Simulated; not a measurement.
Calculated ⁶⁷Zn NMR of the central transition for Li10ZnP4S16

Cell: a Materials Project structure (computed, not necessarily an observed phase), atoms as given.

```
Li Zn P S
1.0
     6.52868    0.00000    0.00000
     0.07505    7.77030    0.00000
     0.01883    0.04360   12.36661
Li Zn P S
10 1 4 16
Direct
  0.31369 0.23563 0.99854
  0.68846 0.25293 0.74944
  0.67810 0.26004 0.24820
  0.68620 0.74382 0.74811
  0.67205 0.74914 0.25503
  0.31498 0.74944 0.00271
  0.15190 0.98660 0.75205
  0.14808 0.97859 0.26074
  0.86035 0.53545 0.50325
  0.85765 0.49926 0.00544
  0.30648 0.25336 0.50170
  0.81531 0.01132 0.49843
  0.81939 0.99718 0.00158
  0.18734 0.49127 0.74883
  0.17733 0.50133 0.25457
  0.11812 0.00698 0.55129
  0.11513 0.99471 0.05873
  0.81384 0.99511 0.83483
  0.80703 0.00795 0.33225
  0.66740 0.23838 0.55102
  0.67201 0.21791 0.05300
  0.32948 0.26960 0.80178
  0.31811 0.27078 0.30869
  0.20922 0.51621 0.58123
  0.19698 0.49212 0.08795
  0.88911 0.49591 0.80249
  0.87730 0.50100 0.30492
  0.33203 0.70555 0.80794
  0.32243 0.70326 0.31972
  0.66588 0.80426 0.55529
  0.67253 0.78113 0.05752
```

Atom numbers follow the list; atoms alike are taken as one site, whose name carries the number of the first.

Method: Kohn–Sham DFT, r2SCAN, plane waves and PAW, scalar-relativistic, 500 eV cutoff, Γ-centred 5×4×3 k-points, Fermi–Dirac smearing 0.02 eV.

⁶⁷Zn has I = 5/2 and Q = 122.0 mb (Pyykkö 2018); at 28.2 T its Larmor frequency is ν₀ = 75.3 MHz. Only the quadrupole interaction is simulated: positions count from each site's isotropic chemical shift, and shift anisotropy, dipolar and J coupling are left out.

**Question.** Simulate the second-order pattern (static powder, Gaussian broadening 1 kHz) of site Zn (4 S at 2.35–2.44 Å).

**Answer.** The calculation gives C_Q = 7.91 MHz and η = 0.37, so ν_Q = 1.19 MHz and the centre of gravity lies at -69.3 ppm (-5.21 kHz).

```
offset (kHz)  height
      -24.94       0
      -23.69       2
      -22.43      33
      -21.18      46
      -19.92      48
      -18.67      51
      -17.41      53
      -16.16      57
      -14.91      61
      -13.65      67
      -12.40      75
      -11.14      95
       -9.89     100
       -8.63      79
       -7.38      71
       -6.12      67
       -4.87      64
       -3.61      63
       -2.36      62
       -1.11      62
        0.15      59
        1.40      50
        2.66      53
        3.91      59
        5.17      70
        6.42     100
        7.68      87
        8.93      54
       10.19      46
       11.44      31
       12.69       2
       13.95       0
```

With these PAW files V_zz is typically within 2 to 3 % of all-electron values, but misses above 10 % occur on Zn.

The run took 5.5 min of wall time (5.5 min of CPU time) and 2.3 GiB at its peak, on 1 thread of Intel Xeon 6975P-C (Granite Rapids) (x86_64; 16 cores open to the job, memory cap 2.5 GiB, no GPU), a shared host with a load of 0.3 a core.
